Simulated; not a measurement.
Crystal: LaBi.

```
Bi La
1.0
     0.00000    3.28250    3.28250
     3.28250    0.00000    3.28250
     3.28250    3.28250    0.00000
Bi La
1 1
Cartesian
  3.2825 3.2825 3.2825
  0.0000 0.0000 0.0000
```

Base run:

| Quantity | Value |
| --- | --- |
| Program | unnamed code |
| Functional | LDA |
| Potentials or basis | all-electron LAPW, scalar-relativistic |
| Cutoff | 163 eV |
| Density cutoff | 653 eV |
| Basis error allowed | 0.001 eV/atom |
| k mesh | 7 × 7 × 7 |
| Occupations | fermi-dirac, width 0.05 eV |
| Spin | no spin polarisation |
| Hubbard terms | La f U = 5 eV |

Its results: pressure -1.1 GPa.

Question: The run is repeated on the same cell with these changes: hubbard terms from La f U = 5 eV to none. What comes out?

Answer: Pressure -1.5 GPa.

Caveats: U is the effective U less J, on atomic orbitals that reach past the spheres (some runs); U without spin polarisation on a metal has little footing (some runs); the U is typed as a test and isn't derived for this compound (some runs).

Not every run made on this cell is shown here.

Of two timed runs behind this (inputs of 2 atoms), the shorter took 5 s of wall time and the longer 9 s, on 2 threads of Arm Neoverse V2 or Intel Xeon Platinum 8259CL (Skylake/Cascade Lake). For example: LDA band structure, 9 s. The hosts were shared, and the program was a development build.
